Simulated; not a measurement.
# ScF3 under changes of volume

One of the cells (16.150 Å³/atom); the others are scaled copies at fixed shape and fractional positions:

```
CELL_PARAMETERS angstrom
4.01245 0.00000 0.00000
0.00000 4.01245 0.00000
0.00000 0.00000 4.01245
ATOMIC_POSITIONS crystal
Sc 0.00000 0.00000 0.00000
F 0.00000 0.00000 0.50000
F 0.00000 0.50000 0.00000
F 0.50000 0.00000 0.00000
```

- Program: an electronic-structure code
- Functional: PBE
- Dispersion: D3(BJ)
- Potentials or basis: built-in PAW
- Cutoff: 420 eV (not typed: the program's choice for these potentials)
- k mesh: 7 × 7 × 7
- Occupations: fermi-dirac, width 0.05 eV
- Spin: no spin polarisation

| volume (Å³/atom) | energy over the lowest point (meV/atom) | pressure (GPa) | gap on the mesh (eV) |
| --- | --- | --- | --- |
| 15.181 | 40.02 | 9.9 | 6.70 |
| 15.504 | 22.74 | 7.2 | 6.59 |
| 15.827 | 10.72 | 4.8 | 6.48 |
| 16.150 | 3.28 | 2.6 | 6.37 |
| 16.473 | 0.00 | 0.7 | 6.27 |
| 16.796 | ? | ? | ? |
| 17.119 | 4.40 | -2.7 | 6.06 |

Question: What does the run at 16.796 Å³/atom give?

Answer: Energy over the lowest point 0.45 meV/atom; pressure -1.1 GPa; gap on the mesh 6.16 eV.

Worked out: A Birch-Murnaghan fit of order 3 (a polynomial in V^(-2/3)) to the other rows has its minimum at 16.59 Å³/atom with B0 = V·E''(V) = 92 GPa and B' = 4.4. It gives 0.52 meV/atom at 16.796 Å³/atom, against the run's 0.45, and -dE/dV = -1.1 GPa, against -1.1. A straight line through the other rows of the gap, of slope -5.32 eV per unit of ln V, gives 6.16 eV, against the run's 6.16.

Energies are extrapolated to zero smearing.

Caveats: odd divisions of the mesh miss points on the zone boundary, where band edges often lie, so the gap on the mesh can be too wide.

A mesh can miss the band edges.

Cost: 7 timed runs behind this (PBE+D3(BJ) single point; inputs of 4 atoms) needed 0.8 to 1.2 s of wall time each (median 0.9 s), on 2 threads of Arm Neoverse V1. Launch command: `dft run input.yaml --threads 2 --pin off --max-ram 5120MiB --backend cpu --events-out ev --progress --plain --runs-dir out`. The hosts were shared with other jobs. The program was a development build.
